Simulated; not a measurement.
ScPt$_{3}$, DFT, PBEsol, PAW with the program's default frozen-core files, scalar-relativistic, run on 1 thread of Arm Neoverse V1 on a shared host.

The cell is COD entry 1523300, as deposited and not checked against the literature; nothing was relaxed. The listed cell was then made from it by scaling, straining or moving an atom.

Command: `dft run input.yaml --threads 1 --pin off --max-ram 4096MiB --backend cpu --events-out ev --progress --plain --runs-dir out`

```yaml
crystal:
  lattice:
    - [3.9005610168, 0.0, 0.0]
    - [0.0, 3.9005610168, 0.0]
    - [0.0, 0.0, 3.9005610168]
  atoms:
    - { symbol: Sc, position: [0.0, 0.0, 0.0] }
    - { symbol: Pt, position: [0.0, 0.5, 0.5] }
    - { symbol: Pt, position: [0.5, 0.0, 0.5] }
    - { symbol: Pt, position: [0.5, 0.5, 0.0] }
kpoints:
  mp_grid: { grid: [9, 9, 9] }
scf:
  occupations: { method: fermi_dirac, width: 0.03 }
hamiltonian:
  xc: pbesol
  pseudopotentials: { kind: paw }
output:
  forces: true
  stress: true
  eigenvalues: true
  efg: { contact_densities: true }
```

Task: How large is the problem that the program sets up?

Result: 35 irreducible k-points, 1189 plane waves at Γ, 39 bands.

Task: Estimate the wall time and the peak memory.

Result: 6.1 s of wall time for 6 SCF iterations, with a peak of 0.42 GiB. Times on shared machines scatter by tens of per cent.

Task: And the same cell and mesh by all-electron PAW (datasets made for this crystal), asked for forces, stress, eigenvalues, efg, on the same hardware?

Result: 25 s, peak memory 0.78 GiB.
